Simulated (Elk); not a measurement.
KCl (Sylvite), 2 atoms in the cell. Symmetry: Fm-3m, No. 225, cubic system. Conventional cell: a = 6.293 Å, b = 6.293 Å, c = 6.293 Å, α = 90.00°, β = 90.00°, γ = 90.00°. K (site symmetry m-3m) has 6 Cl at 3.15 Å as nearest neighbours. Around Cl (site symmetry m-3m) lie 6 K at 3.15 Å. 

| Property | Result |
| --- | --- |
| Program | Elk 11.2.3 (patched build) |
| Task | band structure |
| Functional | TB-mBJ |
| Potentials or basis | APW+lo |
| rgkmax | 8 |
| k mesh | 7 × 7 × 7 |
| Occupations | fermi-dirac, width 0.05 eV |
| Spin | no spin polarisation |
| Band path | G-X-W-K-G-L-U-W-L-K |
| Local orbitals added to the species files | ["K d", "Cl d"] |
| tasks | [0, 21] |
| Muffin-tin radii | Cl 2.2, K 2.4 bohr |
| gmaxvr | 14 |
| lmaxapw | 9 |
| lmaxo | 8 |
| nrmtscf | 1.5 |
| nempty | 8 |
| epsengy | 1e-05 |
| maxscl | 120 |
| mixtype | 1 |
| beta0 | 0.15 |
| metagga | yes |

Potentials or basis: APW+lo.

Command:

```console
$ OMP_NUM_THREADS=4 elk
```

Hardware: 4 threads of Arm Neoverse V2, with other jobs on the host.

Problem. How long does it take, and how much memory?

Solution. Run time: 24 s on 4 threads of Arm Neoverse V2 (shared host), peak memory 0.27 GiB. Counts: scf iterations 19, k points 20, basis 340.
